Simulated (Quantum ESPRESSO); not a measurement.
Here is a Quantum ESPRESSO 7.5 calculation.

Contents of pw.in:

```
&CONTROL
  calculation = 'scf'
  prefix = 'pwscf'
  outdir = './tmp'
  pseudo_dir = './pseudo'
  tprnfor = .true.
  tstress = .true.
  disk_io = 'nowf'
/
&SYSTEM
  ibrav = 0
  nat = 3
  ntyp = 2
  ecutwfc = 55
  ecutrho = 440
  nbnd = 21
  occupations = 'smearing'
  smearing = 'fd'
  degauss = 0.00367493
/
&ELECTRONS
  conv_thr = 6d-10
  electron_maxstep = 120
  mixing_beta = 0.5
/
ATOMIC_SPECIES
Se    78.9710 Se_pbe_v1.uspp.F.UPF
Cu    63.5460 Cu.paw.z_11.ld1.psl.v1.0.0-low.upf
CELL_PARAMETERS angstrom
   0.0000000000    2.9200000000    2.9200000000
   2.9200000000    0.0000000000    2.9200000000
   2.9200000000    2.9200000000    0.0000000000
ATOMIC_POSITIONS crystal
Se    -0.0054790000    0.0052920000    0.0003210000
Cu     0.4978810000    0.5048580000    0.5058910000
Cu     0.7697100000    0.7383710000    0.7502440000
K_POINTS automatic
8 8 8 0 0 0
```

Potentials or basis: SSSP 1.3 efficiency PBE.

Command:

```bash
$ OMP_NUM_THREADS=1 pw.x -in pw.in > pw.out
```

**Question.** Estimate the pressure.

**Answer.** -1.7 GPa.

**Question.** What does it give for the band gap on the k mesh?

**Answer.** None (metal or under the smearing width).

**Question.** Predict the largest force.

**Answer.** 0.342 eV/Å.

Stress tensor (GPa, compression positive):
```
-1.68 -0.25 -0.12
-0.25 -1.69  0.51
-0.12  0.51 -1.59
```

Caveat: the run has no spin polarisation.

Timing: the PBE single point behind this (3 atoms in its input) took 4.8 min of wall time on one thread of Intel Xeon Platinum 8375C (Ice Lake). The host was shared with other jobs, which can slow a run.
